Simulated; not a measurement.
## ZrSi: a jump of C

All numbers below come from DFT PBE, scalar-relativistic, plane waves, PAW. Settings: 420 eV cutoff, 3×3×3 k-mesh, Gaussian smearing of 0.10 eV, no spin polarisation.

Host crystal, relaxed:

```cif
data_structure
_symmetry_space_group_name_H-M 'P 1'
_symmetry_Int_Tables_number 1
_cell_length_a 5.3258
_cell_length_b 5.3258
_cell_length_c 3.7701
_cell_angle_alpha 90.000
_cell_angle_beta 90.000
_cell_angle_gamma 138.525
_cell_volume 70.82
loop_
_atom_site_label
_atom_site_type_symbol
_atom_site_fract_x
_atom_site_fract_y
_atom_site_fract_z
_atom_site_occupancy
Zr1 Zr 0.35487 0.64513 0.75000 1
Zr2 Zr 0.64513 0.35487 0.25000 1
Si1 Si 0.07859 0.92141 0.75000 1
Si2 Si 0.92141 0.07859 0.25000 1
```

In a supercell of 24 host sites, C trades places with a neighbouring Si vacancy, moving 2.87 Å between the relaxed ends. Climbing-image nudged elastic band at fixed cell with images 0 (start) to 6 (end), the path measured over all atoms, converged to 0.05 eV/Å; the order of the saddle wasn't checked, and the small cell leaves errors of about a tenth of an eV.

Supercell rows in host cell vectors: 1 2 0; -2 -1 0; 0 0 2. C was set at (0.079, 0.921, 0.750) of the host cell.

At the relaxed start C has 1 Zr at 2.34 Å, 2 Zr at 2.37 Å, 2 Zr at 2.61 Å, 1 Si at 2.83 Å, 2 Zr at 3.15 Å.

Question: How high is the barrier, and where does the atom pass?

Answer: 0.82 eV at image 3, where C has 4 Zr at 2.36 Å, 2 Si at 2.92 Å.

Cost: 1 run of about 22 core-minutes, on Intel Xeon 6975P-C (Granite Rapids) (shared hosts).